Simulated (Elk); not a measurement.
**Te: computed DOS**

```cif
data_structure
_symmetry_space_group_name_H-M 'P 1'
_symmetry_Int_Tables_number 1
_cell_length_a 5.1116
_cell_length_b 5.1116
_cell_length_c 5.1116
_cell_angle_alpha 109.290
_cell_angle_beta 81.376
_cell_angle_gamma 145.045
_cell_volume 70.40
loop_
_atom_site_label
_atom_site_type_symbol
_atom_site_fract_x
_atom_site_fract_y
_atom_site_fract_z
_atom_site_occupancy
Te1 Te 0.99907 0.24907 0.75000 1
Te2 Te 0.00093 0.75093 0.25000 1
```

The runs use the primitive cell with vectors (-2.958, 3.876, 1.535), (2.958, -3.876, 1.535), (2.958, 3.876, -1.535) Å, to which the k mesh refers.

Structure from Materials Project entry mp-9924 (possibly hypothetical), not relaxed further.

Spin–orbit coupling is left out, though it moves levels of the heavy atoms by tenths of an eV or more.

These are results of Elk 11.2.3 with local patches, DFT, PBE, all-electron APW+lo, Dirac cores, scalar-relativistic bands, not measurements.

Sampling and basis: a Γ-centred 11×11×11 k mesh, Fermi–Dirac smearing of 0.0816 eV, R·Kmax = 8 on the mean sphere radius, lmax = 10, no spin polarisation; no run of a second program bears this one out, and levels, gaps and moments can depend on Elk's basis and start.

Which of the resolved shells contributes most within 0.3 eV of the Fermi level?

Te p, with 58 % of all states there; Te s follows with 3 %.

Tabulate the density of states.

States per eV and cell, averaged over 0.4 eV, from -12.8 to 6.6 eV, with energies (bin centres) from the Fermi level; empty bins are left out. The partial columns, the largest 5 alone, are parts inside the muffin-tin spheres by angular momentum, or the part between the spheres (interstitial), summed over atoms of an element.
```tsv
E (eV)	total	interstitial	Te p	Te s	Te d	Te f
-12.7	0.73	0.21	0.01	0.51	0.00	0.00
-12.4	0.91	0.25	0.02	0.64	0.00	0.00
-12.0	0.91	0.25	0.02	0.64	0.00	0.00
-11.6	1.01	0.26	0.03	0.72	0.00	0.00
-11.2	1.22	0.30	0.04	0.88	0.01	0.00
-10.8	1.31	0.30	0.04	0.96	0.01	0.00
-10.4	1.14	0.25	0.04	0.84	0.01	0.00
-10.1	0.87	0.18	0.03	0.65	0.00	0.00
-9.7	0.66	0.13	0.03	0.50	0.00	0.00
-9.3	0.50	0.09	0.02	0.38	0.00	0.00
-8.9	0.40	0.07	0.02	0.31	0.00	0.00
-8.5	0.32	0.05	0.01	0.26	0.00	0.00
-8.1	0.13	0.02	0.00	0.11	0.00	0.00
-5.8	0.08	0.04	0.04	0.00	0.00	0.00
-5.4	0.44	0.20	0.23	0.01	0.00	0.00
-5.0	0.85	0.38	0.45	0.01	0.01	0.00
-4.7	1.03	0.45	0.54	0.02	0.01	0.00
-4.3	1.14	0.51	0.59	0.03	0.01	0.00
-3.9	1.48	0.66	0.77	0.03	0.02	0.01
-3.5	1.52	0.69	0.77	0.04	0.02	0.00
-3.1	1.49	0.67	0.75	0.04	0.02	0.00
-2.7	1.47	0.65	0.74	0.05	0.02	0.00
-2.3	1.54	0.67	0.78	0.06	0.03	0.00
-2.0	1.50	0.65	0.77	0.05	0.03	0.00
-1.6	1.72	0.75	0.90	0.04	0.03	0.00
-1.2	1.98	0.83	1.06	0.06	0.03	0.01
-0.8	1.89	0.74	1.03	0.07	0.04	0.00
-0.4	1.51	0.58	0.85	0.04	0.03	0.00
0.0	1.38	0.52	0.80	0.03	0.03	0.00
0.4	1.31	0.46	0.77	0.04	0.03	0.00
0.7	1.25	0.42	0.75	0.04	0.03	0.00
1.1	1.01	0.32	0.61	0.04	0.03	0.00
1.5	0.80	0.25	0.48	0.04	0.03	0.00
1.9	0.79	0.24	0.48	0.03	0.03	0.01
2.3	0.78	0.23	0.49	0.03	0.02	0.01
2.7	0.79	0.23	0.51	0.02	0.02	0.01
3.1	0.77	0.23	0.48	0.02	0.03	0.01
3.4	1.01	0.41	0.50	0.02	0.08	0.01
3.8	1.08	0.49	0.46	0.01	0.10	0.01
4.2	0.98	0.49	0.38	0.01	0.09	0.01
4.6	1.15	0.70	0.29	0.02	0.13	0.01
5.0	1.38	0.93	0.24	0.02	0.17	0.01
5.4	1.48	1.05	0.20	0.02	0.20	0.02
5.8	1.38	1.03	0.12	0.02	0.20	0.02
6.1	1.50	1.12	0.12	0.02	0.21	0.02
6.5	1.67	1.24	0.15	0.02	0.24	0.03
```

Cost: the Elk run behind this (2 atoms in its input) took 4.1 min of wall time on one thread (processor not recorded).
